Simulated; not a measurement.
Crystal: NiTe2 (Melonite).

```
CELL_PARAMETERS angstrom
3.86100 0.00000 0.00000
-1.93050 3.34372 0.00000
0.00000 0.00000 5.29700
ATOMIC_POSITIONS crystal
Te 0.66667 0.33333 0.75000
Te 0.33333 0.66667 0.25000
Ni 0.00000 0.00000 0.00000
```

| Item | Value |
| --- | --- |
| Program | unnamed code |
| Task | relaxation of cell and atoms |
| Functional | RPBE |
| Dispersion | D4 |
| Potentials or basis | built-in PAW |
| Cutoff | 420 eV (not typed: the program's choice for these potentials) |
| k mesh | 8 × 8 × 5 |
| Occupations | fermi-dirac, width 0.05 eV |
| Spin | collinear spin, ferromagnetic start |
| Starting moments | [0.0, 0.0, 1.0] μB |

At the start: volume 22.79 Å³/atom.

Problem. How do energy, volume and symmetry change on relaxing?

Solution. It ends after 5 steps and the volume is 21.34 Å³/atom (-6.4 %); space group P-3m1 (No. 164, to 0.05 Å); moment 0.00 μB per cell.

The path:
| step | energy change (eV) | largest force (eV/Å) | volume (Å³) |
| --- | --- | --- | --- |
| 1 | 0.0000 | 0.1171 | 68.38 |
| 2 | -0.0555 | 0.0295 | 65.26 |
| 3 | -0.0635 | 0.0947 | 63.76 |
| 4 | -0.0645 | 0.0088 | 64.03 |
| 5 | -0.0633 | 0.0089 | 64.03 |

Final structure:
```
Te Ni
1.0
     3.82563    0.00000    0.00000
    -1.91281    3.31309    0.00000
     0.00000    0.00000    5.05154
Te Ni
2 1
Direct
  0.66667 0.33333 0.73896
  0.33333 0.66667 0.26104
  0.00000 0.00000 0.00000
```

Caveat: the plane-wave basis is chosen anew once the cell has moved, so the energies of steps on either side of that aren't comparable; the PAW data sets come from PBE, with cores solved anew for the run's functional, which leaves a small shift of forces and pressure; the starting moments weren't kept.

Run time: the RPBE+D4 cell relaxation behind this (3 atoms in its input) needed 11 s of wall time on 2 threads of AMD EPYC 9R45 (Zen 5), with a peak memory of 0.53 GiB. Launch command: `dft run input.yaml --threads 2 --pin off --max-ram 5632MiB --backend cpu --events-out ev --progress --plain --runs-dir out`. The host was shared, and the program was a development build.
